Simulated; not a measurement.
## CdS (Greenockite): the effect of functional

Crystal: CdS (Greenockite).

```xyz
4
Lattice="4.2314 0.0000 0.0000 -2.1157 3.6645 0.0000 0.0000 0.0000 6.8691" Properties=species:S:1:pos:R:3 pbc="T T T"
Cd    2.1157    1.2215    3.4346
Cd    0.0000    2.4430    0.0000
S     2.1157    1.2215    6.0105
S     0.0000    2.4430    2.5759
```

The cell isn't the ideal one: volume scaled by 1.06.

Alike in all runs:

| Item | Value |
| --- | --- |
| Program | unnamed code |
| Task | single point |
| Potentials or basis | all-electron LAPW, scalar-relativistic |
| Basis error allowed | 0.002 eV/atom |
| k mesh | 7 × 7 × 4 |
| Occupations | fermi-dirac, width 0.05 eV |
| Spin | no spin polarisation |

```tsv
functional	cutoff	gap on the mesh (eV)	pressure (GPa)	largest force (eV/Å)
LDA	218 eV (chosen from the basis error)	0.77	-5.8	0.05
PBEsol	217 eV (chosen from the basis error)	?	?	?
r2SCAN	217 eV (chosen from the basis error)	1.52	-2.6	0.06
```

What does the run with functional PBEsol give?

gap on the mesh 0.93 eV; pressure -3.8 GPa; largest force 0.05 eV/Å.

Wall times with 4 atoms in the input: LDA single point, 18 s on 2 threads of Arm Neoverse V2; r2SCAN single point, 20 s on 2 threads of Arm Neoverse V2; PBEsol single point, 22 s on 2 threads of Arm Neoverse V1. This isn't a like-for-like benchmark. The hosts were shared, so the times are rough. The program was a development build.
